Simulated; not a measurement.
## BaBr₂: a ladder of calculations

Cell of run 1: an entry of the Crystallography Open Database (COD), atoms as given.

Space group Pnma (No. 62); a = 8.2760, b = 4.9560, c = 9.9190 Å.

| site | Wyckoff | site symmetry | x | y | z |
| --- | --- | --- | --- | --- | --- |
| Ba | 4c | .m. | 0.2447 | 0.2500 | 0.1149 |
| Br5 | 4c | .m. | 0.0284 | 0.2500 | 0.8401 |
| Br9 | 4c | .m. | 0.1422 | 0.2500 | 0.4272 |

One atom of each set is listed.

Relaxed positions (PBE, cell held):

Ba (0.2465, 0.2500, 0.1155)
Br5 (0.0254, 0.2500, 0.8322)
Br9 (0.1422, 0.2500, 0.4278)

All runs are DFT with the program (plane waves and PAW, scalar-relativistic unless spin–orbit coupling is named, Γ-centred meshes, Fermi–Dirac smearing where given) in this cell.

Run 1: PBE, atoms as given; 420 eV, 4×6×3 k-points, smearing 0.02 eV.
Run 2: PBE, atoms relaxed; 420 eV, 4×6×3 k-points, smearing 0.02 eV.
Run 3: r2SCAN, at the relaxed atoms; 500 eV, 4×6×3 k-points, smearing 0.02 eV.

```csv
run,Ba V_zz (η),Br5 V_zz (η),Br9 V_zz (η)
1,-4.16 (0.30),-3.09 (0.11),5.07 (0.01)
2,-4.31 (0.68),-3.70 (0.11),4.79 (0.11)
3,?,?,?
```

V_zz in 10²¹ V/m².

(1) Estimate the row of run 3.

Results:

(1) Ba: -4.60 (0.68); Br5: -3.78 (0.08); Br9: 4.60 (0.10). It lies nearest to run 2, from whose tensors on these sites it differs by 0.30 at most (largest principal value of the difference, on Ba). Taken one at a time, the positions of the atoms (as given or relaxed) move the tensors on these sites by up to 1.19 (largest principal value of the change, on Ba), the functional (r2SCAN with its higher cutoff) by 0.30 (Ba).

Without spin–orbit coupling (the program notes it for Ba) the gradients can shift by some per cent, and by up to a factor of two, as the program warns. Run 1: The values hang on the deposited positions: relaxing the atoms moves V_zz on Br5 from -3.09 to -3.70.

Cost: 3 timed runs behind this (inputs of 12 atoms) needed 57 s to 1.9 min of wall time each, on one thread of Arm Neoverse V1. Launch command: `dft run input.yaml --threads 1 --pin off --max-ram 2560MiB --backend cpu --events-out ev --progress --plain --runs-dir out`. The hosts were shared with other jobs. The program was a development build.
